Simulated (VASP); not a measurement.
A run of VASP 6.6.1:

INCAR

```
SYSTEM = ZrSe
  ALGO = Fast
  EDIFF = 1E-6
  ENCUT = 520
  GGA = PS
  ISIF = 2
  ISMEAR = 0
  LASPH = .True.
  LCHARG = .False.
  LREAL = .False.
  LWAVE = .False.
  NBANDS = 16
  NELM = 100
  PREC = Accurate
  SIGMA = 0.15
```

KPOINTS

```
k-points
0
Gamma
  15 15 14
  0 0 0
```

Contents of POSCAR:

```
ZrSe
1.0
    3.5775897394      0.0000000000      0.0000000000
   -1.7887948697      3.0982835987      0.0000000000
    0.0000000000      0.0000000000      4.1730868685
Zr Se
1 1
Direct
    0.3333333333      0.6666666667      0.0000000000
    0.6666666667      0.3333333333      0.5000000000
```

Potentials or basis: VASP PAW PBE potentials, release 64 (Zr_sv, Se).

Run with:

```console
$ cat potpaw_PBE.64/Zr_sv/POTCAR potpaw_PBE.64/Se/POTCAR > POTCAR
$ mpirun -np 1 vasp_std > vasp.out
```

Hardware: 1 thread of Intel(R) Xeon(R) Platinum 8488C (Sapphire Rapids) (shared host).

Q: Estimate the wall time of this run.

A: Run time: 2.2 min on 1 thread of Intel(R) Xeon(R) Platinum 8488C (Sapphire Rapids) (shared host), peak memory 0.28 GiB. Counts: scf iterations 17, k points 216.
